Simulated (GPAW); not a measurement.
The system is TiSe2.

```xyz
3
Lattice="3.5360 0.0000 0.0000 -1.7680 3.0623 0.0000 0.0000 0.0000 6.0040" Properties=species:S:1:pos:R:3 pbc="T T T"
Se    1.7680    1.0208    4.4718
Se    0.0000    2.0415    1.5322
Ti    0.0000    0.0000    0.0000
```

```yaml
Program: GPAW 26.7.0
Task: relaxation of cell and atoms
Functional: MS2
Potentials_or_basis: GPAW PAW data sets (gpaw-data 1.2.1)
Cutoff: 600 eV
Basis: pw
k_mesh: 6 × 6 × 3
Occupations: fermi-dirac, width 0.05 eV
Spin: no spin polarisation
```

At the start: pressure 0.2 GPa; volume 21.67 Å³/atom.

Where does the relaxation end?

Over 6 steps the energy falls by 7.8 meV/atom and the volume is 22.51 Å³/atom (+3.9 %); space group P-3m1 (No. 164, to 0.05 Å).

Step by step:
```tsv
step	energy change (eV)	largest force (eV/Å)	pressure (GPa)	volume (Å³)
1	0.0000	0.0718	0.23	65.01
2	-0.0006	0.0686	0.24	65.04
3	-0.0203	0.1137	1.12	67.52
4	-0.0217	0.0487	0.70	67.17
5	-0.0224	0.0093	0.43	67.23
6	-0.0233	0.0302	0.15	67.52
```

Final structure:
```cif
data_structure
_symmetry_space_group_name_H-M 'P 1'
_symmetry_Int_Tables_number 1
_cell_length_a 3.5143
_cell_length_b 3.5143
_cell_length_c 6.3129
_cell_angle_alpha 90.000
_cell_angle_beta 90.000
_cell_angle_gamma 120.000
_cell_volume 67.52
loop_
_atom_site_label
_atom_site_type_symbol
_atom_site_fract_x
_atom_site_fract_y
_atom_site_fract_z
_atom_site_occupancy
Se1 Se 0.66667 0.33333 0.75519 1
Se2 Se 0.33333 0.66667 0.24481 1
Ti1 Ti 0.00000 0.00000 0.00000 1
```

Caveat: the real-space grid changes only in steps as the cell moves; the PAW data sets were made with another functional, which shifts forces and pressure a little.

Time and hardware: the MS2 cell relaxation behind this (3 atoms in its input) took 6.8 min (wall time) on one thread of Arm Neoverse V1. The host was shared with other jobs, which can slow a run.
